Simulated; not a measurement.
## Equation of state of YPd3

```cif
data_structure
_symmetry_space_group_name_H-M 'P 1'
_symmetry_Int_Tables_number 1
_cell_length_a 4.0680
_cell_length_b 4.0680
_cell_length_c 4.0680
_cell_angle_alpha 90.000
_cell_angle_beta 90.000
_cell_angle_gamma 90.000
_cell_volume 67.32
loop_
_atom_site_label
_atom_site_type_symbol
_atom_site_fract_x
_atom_site_fract_y
_atom_site_fract_z
_atom_site_occupancy
Y1 Y 0.00000 0.00000 0.00000 1
Pd1 Pd 0.00000 0.50000 0.50000 1
Pd2 Pd 0.50000 0.00000 0.50000 1
Pd3 Pd 0.50000 0.50000 0.00000 1
```

The runs use the primitive cell with vectors (4.068, 0.000, 0.000), (0.000, 4.068, 0.000), (0.000, 0.000, 4.068) Å, to which the k mesh refers.

Conventional cell: a = 4.068 Å, b = 4.068 Å, c = 4.068 Å, α = 90.00°, β = 90.00°, γ = 90.00°. Y (atom 1) is surrounded by 12 Pd at 2.88 Å. Pd (atom 2) is surrounded by 4 Y at 2.88 Å and 8 Pd at 2.88 Å.

The cell comes from COD entry 1522384, which wasn't checked; take it as a given geometry.

Spin polarisation is left out, and whether a magnetic state lies lower isn't shown here.

Levels of theory: DFT, LDA, all-electron LAPW, scalar-relativistic; DFT, LDA, PAW with the program's default frozen-core files, scalar-relativistic.

For LAPW: a Γ-centred 8×8×8 k mesh, Fermi–Dirac smearing of 0.05 eV, basis error target 1 meV/atom, no spin polarisation. PAW takes a cutoff of 420 eV at this cell (files made with PBE, cores remade for this functional). The runs share mesh, smearing and spin set-up. Plane-wave (PAW) pressures include the program's estimate of the Pulay term.

The cell above is scaled evenly, with fractional coordinates and shape held.

```json
{"V/V(cell)": "0.9400", "V (Å³/atom)": "15.820", "P, LAPW (GPa)": "3.90", "P, PAW (GPa)": "3.89", "free energy over the lowest listed, PAW (meV/atom)": "1.5"}
{"V/V(cell)": "0.9800", "V (Å³/atom)": "16.493", "P, LAPW (GPa)": "-2.92", "P, PAW (GPa)": "-2.91", "free energy over the lowest listed, PAW (meV/atom)": "0.0"}
{"V/V(cell)": "1.0000", "V (Å³/atom)": "16.830", "P, LAPW (GPa)": "-5.75", "P, PAW (GPa)": "-5.75", "free energy over the lowest listed, PAW (meV/atom)": "9.2"}
{"V/V(cell)": "1.0100", "V (Å³/atom)": "16.998", "P, LAPW (GPa)": "-7.05", "P, PAW (GPa)": "-7.04", "free energy over the lowest listed, PAW (meV/atom)": "15.9"}
{"V/V(cell)": "1.0400", "V (Å³/atom)": "17.503", "P, LAPW (GPa)": "-10.49", "P, PAW (GPa)": "-10.48", "free energy over the lowest listed, PAW (meV/atom)": "43.6"}
```

Problem. What do Birch–Murnaghan fits to the pressures give?

Solution. LAPW: V0 = 16.19 Å³/atom, B0 = 162 GPa, B0′ = 4.8; PAW: V0 = 16.18 Å³/atom, B0 = 162 GPa, B0′ = 4.8.

PAW's V0 lies 0.00 % from the all-electron value and its B0 -0.1 %. Symmetry fixes shape and coordinates here, so this is the relaxed modulus.

Run times: 10 timed runs behind this (inputs of 4 atoms) took 6.1 to 92 s of wall time each (median 41 s), on one thread of Arm Neoverse V1. Launch command: `dft run input.yaml --threads 1 --pin off --max-ram 4096MiB --backend cpu --events-out ev --progress --plain --runs-dir out`. The hosts were shared, and the program was a development build.
